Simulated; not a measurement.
YbAl3:

```xyz
4
Lattice="4.2921 0.0000 0.0000 0.0000 4.2921 0.0000 0.0000 0.0000 4.2921" Properties=species:S:1:pos:R:3 pbc="T T T"
Yb    0.0000    0.0000    0.0000
Al    2.1460    0.0000    2.1460
Al    2.1460    2.1460    0.0000
Al    0.0000    2.1460    2.1460
```

The cell comes from a database or a generator and needn't be the stable form of this composition.

| Quantity | Value |
| --- | --- |
| Program | unnamed code |
| Task | relaxation of cell and atoms |
| Functional | LDA |
| Potentials or basis | built-in PAW |
| Cutoff | 420 eV (not typed: the program's choice for these potentials) |
| k mesh | 6 × 6 × 6 |
| Occupations | fermi-dirac, width 0.05 eV |
| Spin | collinear spin, ferromagnetic start |
| Starting moments | [1.0, 0.0, 0.0, 0.0] μB |

At the start: volume 19.77 Å³/atom.

Where does the relaxation end?

It ends after 7 steps and the volume is 17.70 Å³/atom (-10.4 %); space group Pm-3m (No. 221, to 0.05 Å); moment 0.00 μB per cell.

Step by step:
```
step  energy change (eV)  largest force (eV/Å)  volume (Å³)
   1              0.0000                0.0000        79.07
   2             -0.1704                0.0000        68.06
   3             -0.1979                0.0000        71.39
   4             -0.1990                0.0000        70.88
   5             -0.1978                0.0000        70.88
   6             -0.1978                0.0000        70.82
   7             -0.1978                0.0000        70.82
```

Final structure:
```yaml
crystal:
  lattice:
    - [4.13730, 0.00000, 0.00000]
    - [0.00000, 4.13730, 0.00000]
    - [0.00000, 0.00000, 4.13730]
  atoms:
    - { symbol: Yb, position: [0.00000, 0.00000, 0.00000] }
    - { symbol: Al, position: [0.50000, 0.00000, 0.50000] }
    - { symbol: Al, position: [0.50000, 0.50000, 0.00000] }
    - { symbol: Al, position: [0.00000, 0.50000, 0.50000] }
```

Caveat: the plane-wave basis is chosen anew once the cell has moved, so the energies of steps on either side of that aren't comparable; without U or exact exchange the f levels are misplaced, which can close gaps and shift moments and volumes; the PAW data sets come from PBE, with cores solved anew for the run's functional, which leaves a small shift of forces and pressure; the starting moments weren't kept.

Timing: the LDA cell relaxation behind this (4 atoms in its input) took 19 s of wall time on 2 threads of Arm Neoverse V1, with a peak memory of 0.37 GiB. The command was `dft run input.yaml --threads 2 --pin off --max-ram 5632MiB --backend cpu --events-out ev --progress --plain --runs-dir out`. The host was shared, so the time is rough. The program was a development build.
